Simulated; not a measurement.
The system is SiNi3.

```xyz
4
Lattice="3.5420 0.0000 0.0000 0.0000 3.5420 0.0000 0.0000 0.0000 3.5420" Properties=species:S:1:pos:R:3 pbc="T T T"
Ni    1.7710    1.7710    0.0000
Ni    1.7710    0.0000    1.7710
Ni    0.0000    1.7710    1.7710
Si    0.0000    0.0000    0.0000
```

Base run:

- Program: an electronic-structure code
- Functional: r2SCAN
- Potentials or basis: all-electron LAPW, scalar-relativistic
- Cutoff: 283 eV
- Density cutoff: 1131 eV
- Basis error allowed: 0.002 eV/atom
- k mesh: 8 × 8 × 8
- Occupations: fermi-dirac, width 0.05 eV
- Spin: collinear spin, ferromagnetic start
- Starting moments: [1.0, 1.0, 1.0, 0.0] μB

Its results: pressure -13.6 GPa; net moment 0.18 μB per cell.

Q: The run is repeated on the same cell with these changes: functional from r2SCAN to LDA. What comes out?

A: Pressure -20.2 GPa; net moment 0.00 μB per cell.

Not every run made on this cell is shown here.

Wall-clock times with 4 atoms in the input: LDA band structure, 16 s; r2SCAN band structure, 27 s. They ran on 4 threads of Intel Xeon Platinum 8488C (Sapphire Rapids). Each time covers all that its run computed. The hosts were shared with other jobs. The program was a development build.
